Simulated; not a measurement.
Layered crystal of CdI2, relaxed:

```yaml
crystal:
  lattice:
    - [4.23887, 0.00000, 0.00000]
    - [-2.11944, 3.67097, 0.00000]
    - [0.00000, 0.00000, 13.65766]
  atoms:
    - { symbol: Cd, position: [0.33333, 0.66667, 0.99997] }
    - { symbol: Cd, position: [0.66667, 0.33333, 0.49997] }
    - { symbol: I, position: [0.33333, 0.66667, 0.37327] }
    - { symbol: I, position: [0.66667, 0.33333, 0.87327] }
    - { symbol: I, position: [0.00000, 0.00000, 0.62676] }
    - { symbol: I, position: [0.00000, 0.00000, 0.12676] }
```

These are results of DFT PBE+D3(BJ), scalar-relativistic, plane waves, PAW, not measurements. Cutoff 420 eV; k points 9×9×2 on the computed 6-atom cell (Γ-centred); Gaussian smearing, width 0.02 eV; no spin polarisation.

Question: What does it cost to take out one layer and relax it free-standing?

Answer: 14.1 meV/Å² (73 meV/atom). The layer's area changes by +0.1 %. The gap on the mesh goes from 2.22 eV to 2.50 eV. The layer is isolated along c and computed on a 9×9×1 mesh.

Gaps are read on the k meshes alone.

Spin-orbit coupling is left out, which matters for the bands of heavy elements. An odd mesh misses points on the zone edge, so a gap read on it can be too wide.

Time and hardware: of two of the runs behind this (PBE+D3(BJ) cell relaxation; inputs of 3 to 6 atoms), the shorter took 45 s of wall time and the longer 2.1 min, on one thread of Intel Xeon Platinum 8259CL (Skylake/Cascade Lake), where recorded. Some hosts were shared, so the times are rough. The program was a development build.
